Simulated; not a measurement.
The cell comes from COD entry 1509684, which wasn't checked; take it as a given geometry. Its inner coordinates are ideal values, not refined ones.

A run of the program printed the following.

```
Ag: output.efg is read without spin–orbit coupling, which moves field gradients at and beside such atoms by some per cent and up to a factor of two; PAW files take it under magnetization.noncollinear and magnetization.spin_orbit
Engine: dft
Pseudopotentials: kind: paw
Pseudopotential: Ag, paw, valence charge 19, recommended cutoff 420 eV (normal)
Pseudopotential: O, paw, valence charge 6, recommended cutoff 420 eV (normal)
Functional definition: PBE
  parameter kappa = 0.804
  parameter beta = 0.06672455060314922
  exchange = pbe_x(kappa = kappa, mu = beta*pi^2/3)
  correlation = pbe_c(beta = beta)
Crystal: 3 atoms, lattice volume = 40.382 Å³
Basis set: ecut = 420 eV, 785 PW (Γ), exchange–correlation on 48×48×72 points (8 copies of the dense FFT grid, shifted against one another)
Bands: 27, of which v1, the nominal top of the filled ones, is band 22 counted from 1 (21 counted from 0)
Symmetry: 12 space group operations
Space group: P-3m1 (ITA 164), of the structure as read, at distance tolerance 3.4e-5 Å
k-points: 72 of 600
Non-local potential: Ag, projectors of the file, l = 0: 3, l = 1: 2, l = 2: 2, l = 3: 1
Non-local potential: O, projectors of the file, l = 0: 2, l = 1: 2, l = 2: 1
PAW form: soft (Blöchl's): semilocal exchange-correlation on the pseudo side does not see the compensation charge
PAW one-centre angular grid: Ag, 590 points (default); XC on 64 Gauss nodes
PAW one-centre angular grid: O, 110 points (default); XC on 64 Gauss nodes
Initial density: superposition of atomic densities (neutral atoms: chi_scale 0, normalization atom), corrected by the library's trained network
Initial wavefunctions: pseudopotential atomic-orbital guess
Functional: x = pbe(κ = 0.804, μ = 0.2195149727645171), c = pbe(β = 0.06672455060314922)
SCF iter   1: F=—  HF=-15745.112527 eV  |F-HF|=—  |Δ(HF+E_count)|=         —  Δρ=4.49e-3  dr2=8.25e-3  ethr=1.77e-3  ⟨swp⟩=5.2  Hψ=7284  notcnv=0
preconditioner: auto → Kerker (q_TF=auto, 2.768 Å⁻¹)  [metal: Δε(μ)=0.047 eV  Ē_g=12.068 eV  σ=0.020 eV  W_gap=0.42  n_scr=22 (ndim 8)  ℏωp=30.9 eV  f_vac=0.000  D(μ)=0.77/eV (n_scr^D=2)]
SCF iter   2: F=—  HF=-15745.112683 eV  |F-HF|=—  |Δ(HF+E_count)|=   1.55e-4  Δρ=2.51e-3  dr2=3.56e-3  ethr=1.87e-5  ⟨swp⟩=2.0  Hψ=2737  notcnv=0  defer=21
SCF iter   3: F=—  HF=-15745.112226 eV  |F-HF|=—  |Δ(HF+E_count)|=   4.57e-4  Δρ=5.18e-4  dr2=1.68e-4  ethr=8.10e-6  ⟨swp⟩=2.7  Hψ=2928  notcnv=0  defer=21
SCF iter   4: F=—  HF=-15745.112194 eV  |F-HF|=—  |Δ(HF+E_count)|=   3.22e-5  Δρ=1.78e-4  dr2=1.32e-5  ethr=3.81e-7  ⟨swp⟩=2.2  Hψ=2749  notcnv=0  defer=21
SCF iter   5: F=—  HF=-15745.112182 eV  |F-HF|=—  |Δ(HF+E_count)|=   1.17e-5  Δρ=5.49e-5  dr2=1.45e-6  ethr=3.01e-8  ⟨swp⟩=2.1  Hψ=2888  notcnv=0  defer=21
SCF iter   6: F=—  HF=-15745.112182 eV  |F-HF|=—  |Δ(HF+E_count)|=   4.17e-8  Δρ=1.56e-5  dr2=1.14e-7  ethr=3.30e-9  ⟨swp⟩=2.2  Hψ=2774  notcnv=0  defer=21
SCF iter   7: F=-15745.112182 eV  HF=-15745.112182 eV  |F-HF|=6.54e-9  |Δ(HF+E_count)|=   1.53e-8  Δρ=6.56e-6  dr2=1.39e-8  ethr=2.27e-10  ⟨swp⟩=6.1  Hψ=6950  notcnv=0
SCF 1 converged in 7 iterations: F = -15745.112182 eV  dr2 = 1.39e-8
  greatest PAW one-centre occupation: 1.000 electrons in one spin orbital (limit 2), on the Ag atom at site 1 (counted from 0), in its partial waves of l = 0
NSCF: frozen V_eff on 65 k-points
SCF converged after 7 iterations
Free energy (F): -15745.112182 eV
Harris-Foulkes:  -15745.112182 eV  (|F-HF|=6.54e-9)
Internal energy: -15745.110802 eV  (E = F + TS)
E sigma→0 (E₀):  -15745.111492 eV
Entropy (-TS):   -0.001380 eV (-0.460 meV/atom)
Fermi energy:    15.605123 eV
--- Per-component energies (eV) ---
  E_band       = -464.200071
  E_kinetic    = 1233.079117
  E_local      = -4841.501802  (includes V_loc(G=0)·N_el)
  E_nonlocal   = 212.293556
  E_hartree    = 2177.928833
  E_xc         = -443.289260
  E_vxc        = -563.794522  (∫ρ·V_xc dr)
  E_paw        = -7963.465412  (= ΣΔE_a)
  E_vpaw       = -860.128461  (= ΣTr[D̂ρ^β])
  E_aug_tail   = 0.002878  (compensation charges beyond the density's cutoff)
  E_ewald      = -6120.158711
  E_smearing   = -0.001380  (= −TS)
  E_closure    = -0.000000  (closes the sum)
  Σ components = -15745.112182   (vs F -15745.112182, Δ=0.00e0)
--- Forces (eV/Å), atoms counted from 1 ---
  atom   1  Ag     0.00000000     0.00000000     3.46359087
  atom   2  Ag    -0.00000000    -0.00000000    -3.46359087
  atom   3  O      0.00000000     0.00000000    -0.00000000
  max |Σ_I F_I| component: 3.24e-17 eV/Å
--- Stress (GPa, compression-positive) ---
       24.989578       0.000000      -0.000000
        0.000000      24.989578       0.000000
        0.000000       0.000000      23.385680
  P = ⅓ Tr σ = 24.4549 GPa (244.549 kbar)
--- PAW observables at the nuclei: V_zz in 10²¹ V/m², potentials from the cell's mean, atoms counted from 1 ---
  atom   1  Ag V_zz =    +1.452742   η = 0.0000   by run symmetry: allowed
            electrostatic potential = -7482.194412 V   contact ρ = 948385.117007 e/Å³
  atom   2  Ag V_zz =    +1.452742   η = 0.0000   by run symmetry: allowed
            electrostatic potential = -7482.194412 V   contact ρ = 948385.117007 e/Å³
  atom   3  O  V_zz =    +0.863844   η = 0.0000   by run symmetry: allowed
            electrostatic potential = -630.720295 V   contact ρ = 2160.902670 e/Å³
--- Band table (eV; the first three rows and the last of 72) ---
  k-point 0: bands = ["-75.4984", "-75.4902", "-39.0678", "-38.9749", "-38.9667", "-38.9667", "-38.9526", "-38.9526", "-3.3803", "8.6314", "9.9111", "9.9111", "11.5898", "11.6703", "11.8682", "11.8682", "12.0454", "12.0454", "12.5316", "12.5316", "13.6724", "15.8796", "15.8796", "20.4417", "21.9280", "30.9871", "30.9871"]
  k-point 1: bands = ["-75.4979", "-75.4908", "-39.0617", "-38.9811", "-38.9657", "-38.9657", "-38.9536", "-38.9536", "-3.3743", "8.5676", "9.8720", "9.8720", "11.5104", "11.7235", "11.8107", "11.8107", "12.1392", "12.1392", "12.6056", "12.6056", "13.9720", "15.7884", "15.7884", "19.1680", "23.3833", "31.1675", "31.1675"]
  k-point 2: bands = ["-75.4964", "-75.4923", "-39.0449", "-38.9981", "-38.9632", "-38.9632", "-38.9562", "-38.9562", "-3.3623", "8.4474", "9.8011", "9.8011", "11.3047", "11.6956", "11.6956", "11.9345", "12.3906", "12.3906", "12.6934", "12.6934", "14.6476", "15.5955", "15.5955", "17.6651", "25.4174", "30.0712", "31.5993"]
  k-point 71: bands = ["-75.4892", "-75.4891", "-39.0353", "-39.0345", "-39.0050", "-39.0021", "-38.9807", "-38.9807", "-2.8519", "8.8394", "9.0318", "9.5635", "11.5073", "11.6965", "11.8372", "12.1631", "12.6467", "12.8404", "13.3710", "13.9216", "14.0921", "15.0638", "19.3160", "20.7170", "23.2104", "23.8440", "25.0282"]
--- Löwdin populations: 3 sites ---
  site symbol       q [e]
     0     Ag     18.3805
     1     Ag     18.3805
     2      O      6.9872
  spilling = 0.005720 (of n_electrons = 44.000000)
--- Bader charges: 3 sites ---
  site symbol  charge [e]  shift [e]
     0     Ag      0.4760     0.0015
     1     Ag      0.4760     0.0015
     2      O     -0.9521     0.0031
  estimated error of the sums over rays = 4.1e-4 e
```

The cell and starting positions:

```
CELL_PARAMETERS angstrom
3.07200 0.00000 0.00000
-1.53600 2.66043 0.00000
0.00000 0.00000 4.94100
ATOMIC_POSITIONS crystal
Ag 0.33333 0.66667 0.25000
Ag 0.66667 0.33333 0.75000
O 0.00000 0.00000 0.00000
```

Parts of the input that the log doesn't repeat:

```yaml
  band_path:
    path:
      - [0.0, 0.0, 0.0]
      - [0.5, 0.0, 0.0]
      - [0.3333333333, 0.3333333333, 0.0]
      - [0.0, 0.0, 0.0]
      - [0.0, 0.0, 0.5]
      - [0.5, 0.0, 0.5]
      - [0.3333333333, 0.3333333333, 0.5]
      - [0.0, 0.0, 0.5]
      - [0.5, 0.0, 0.5]
    npoints: 8
output:
  forces: true
  stress: true
  eigenvalues: true
  efg: { contact_densities: true }
  populations: true
  bader: true
  dos: { projected: true, de: 0.2, e_range: [-14, 8] }
```

**Question.** Write the input that produced this log.

**Answer.** 
```yaml
crystal:
  lattice:
    - [3.0719999825, 0.0, 0.0]
    - [-1.5359999912, 2.6604300253, 0.0]
    - [0.0, 0.0, 4.941]
  atoms:
    - { symbol: Ag, position: [0.3333333333, 0.6666666667, 0.25] }
    - { symbol: Ag, position: [0.6666666667, 0.3333333333, 0.75] }
    - { symbol: O, position: [0.0, 0.0, 0.0] }
kpoints:
  mp_grid: { grid: [10, 10, 6] }
  band_path:
    path:
      - [0.0, 0.0, 0.0]
      - [0.5, 0.0, 0.0]
      - [0.3333333333, 0.3333333333, 0.0]
      - [0.0, 0.0, 0.0]
      - [0.0, 0.0, 0.5]
      - [0.5, 0.0, 0.5]
      - [0.3333333333, 0.3333333333, 0.5]
      - [0.0, 0.0, 0.5]
      - [0.5, 0.0, 0.5]
    npoints: 8
scf:
  occupations: { method: fermi_dirac, width: 0.02 }
hamiltonian:
  xc: pbe
  pseudopotentials: { kind: paw }
output:
  forces: true
  stress: true
  eigenvalues: true
  efg: { contact_densities: true }
  populations: true
  bader: true
  dos: { projected: true, de: 0.2, e_range: [-14, 8] }
```
This is the input that was run; digits and keys that the log doesn't show could differ in an equivalent one.

Time and hardware: the run behind this (3 atoms in its input) took 23 s of wall time on one thread (processor not recorded). The program was a development build.
